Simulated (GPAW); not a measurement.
Wanted: an ASE script for a GPAW 26.7.0 run.

```
Task                : equation of state
Functional          : PBEsol
Dispersion          : D3(BJ)
Potentials or basis : PAW data sets generated in the run's folder for this functional
Cutoff              : 600 eV
Basis               : pw
k mesh              : 4 × 4 × 4
Occupations         : fermi-dirac, width 0.05 eV
Spin                : no spin polarisation
Maxiter             : 150
Eos scales          : [0.94, 0.96, 0.98, 1.0, 1.02, 1.04, 1.06]
```

Ti3Sb:

```xyz
8
Lattice="5.2183 0.0000 0.0000 0.0000 5.2183 0.0000 0.0000 0.0000 5.2183" Properties=species:S:1:pos:R:3 pbc="T T T"
Sb    2.6092    2.6092    2.6092
Sb    0.0000    0.0000    0.0000
Ti    2.6092    1.3046    0.0000
Ti    2.6092    3.9137    0.0000
Ti    0.0000    2.6092    1.3046
Ti    0.0000    2.6092    3.9137
Ti    1.3046    0.0000    2.6092
Ti    3.9137    0.0000    2.6092
```

These files were run (other wordings do the same):

run.py

```python
from ase.calculators.mixing import SumCalculator
from ase.eos import EquationOfState
from ase.io import Trajectory
from ase.spacegroup import crystal
from ase.units import GPa
from dftd3.ase import DFTD3
from gpaw import GPAW, PW, setup_paths

setup_paths.insert(0, '.')

# Sb 2a
# Ti 6c
atoms = crystal(['Sb', 'Ti'],
                basis=[[0.5, 0.5, 0.5],
                       [0.5, 0.25, 0.0]],
                spacegroup=223, setting=1,  # Pm-3n
                cellpar=[5.2183, 5.2183, 5.2183, 90.0, 90.0, 90.0],
                primitive_cell=True)

traj = Trajectory('eos.traj', 'w')
volumes, energies = [], []
for x in [0.94, 0.96, 0.98, 1.0, 1.02, 1.04, 1.06]:
    a = atoms.copy()
    a.set_cell(atoms.cell * x**(1 / 3), scale_atoms=True)
    calc = GPAW(mode=PW(600),
                xc='PBEsol',
                kpts={'size': (4, 4, 4), 'gamma': True},
                occupations={'name': 'fermi-dirac', 'width': 0.05},
                nbands=85,
                convergence={'density': 1e-05, 'energy': 1e-05},
                maxiter=150,
                txt=f'eos-{x:.2f}.txt')
    a.calc = SumCalculator([calc, DFTD3(method='pbesol', damping='d3bj')])
    energies.append(a.get_potential_energy())
    volumes.append(a.get_volume())
    p = -a.get_stress()[:3].mean() / GPa
    calc.write(f'eos-{x:.2f}.gpw')
    traj.write(a)
    print(f'{x:.2f} {volumes[-1]:10.4f} A^3 {energies[-1]:14.6f} eV {p:9.3f} GPa', flush=True)

v0, e0, B = EquationOfState(volumes, energies, eos='birchmurnaghan').fit()
print(f'V0 = {v0:.4f} A^3, E0 = {e0:.6f} eV, B0 = {B / GPa:.2f} GPa')
```

Potentials or basis: PAW data sets generated in the run's folder for this functional, pw.

Command:

```console
$ gpaw-setup -f PBEsol Sb Ti
$ OMP_NUM_THREADS=1 python run.py
```

It gave:

```
Equilibrium volume : 16.34 Å³/atom (rough: see the caveat)
Bulk modulus       : 144 GPa (rough)
```

Caveat: the minimum lies near or beyond the end of the volumes run.

Wall time 11 min on 1 thread of Arm Neoverse V2 (shared host), peak memory 0.49 GiB.
